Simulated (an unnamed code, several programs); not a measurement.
Si (C2/m) from a database structure, relaxed with r2SCAN in the unnamed code (plane waves, PAW): the symmetry is C2/m (No. 12, monoclinic); conventional cell a = 13.839 Å, b = 3.851 Å, c = 6.335 Å, β = 96.8°, 20.95 Å³ an atom. Si is surrounded by 4 Si at 2.34–2.38 Å; Si is surrounded by 4 Si at 2.38–2.42 Å; Si is surrounded by 4 Si at 2.32–2.34 Å; Si is surrounded by 4 Si at 2.32–2.42 Å. The cell was then scaled with its shape and fractional coordinates held, which makes it stiffer than a relaxed compression. The values are computed, spin-unpolarised, and not measurements.

```csv
V (Å³/atom),E (meV/atom)
19.696,24.17
20.954,0.00
21.582,5.14
22.211,19.56
```

(1) Pass a cubic E = c₀ + c₁u + c₂u² + c₃u³, with u = V − 21.111 Å³, through these points.

(2) Where is the minimum, and what bulk modulus follows?

(3) Predict the energy and the pressure at the withheld volume, 20.325 Å³.

Results:

(1) c₀ = 0.33, c₁ = +4.200, c₂ = 13.301, c₃ = -1.1134 (meV and Å³).

(2) dE/du = 0 at u = -0.155, so V₀ = 20.96 Å³. B = V₀ d²E/dV² = 20.96 × (2c₂ + 6c₃u) = 20.96 × 27.637 = 579 meV/Å³, and 1 meV/Å³ is 0.16022 GPa: 93 GPa. A third-order Birch-Murnaghan fit to all five points gives 20.95 Å³ and 92 GPa.

(3) With u = -0.786: E ≈ 5.79 meV and P = −dE/dV ≈ +3.01 GPa. The run gives 5.73 meV and, from its stress, +3.00 GPa.

Run times: 5 of the runs behind this (r2SCAN single point; inputs of 8 atoms) took 11 to 12 s of wall time each (median 11 s), on 2 threads of Arm Neoverse V2. Launch command: `dft run input.yaml --threads 2 --pin off --max-ram 3686MiB --backend cpu --events-out ev --progress --plain --runs-dir out`. The hosts were shared, and the unnamed code was a development build.
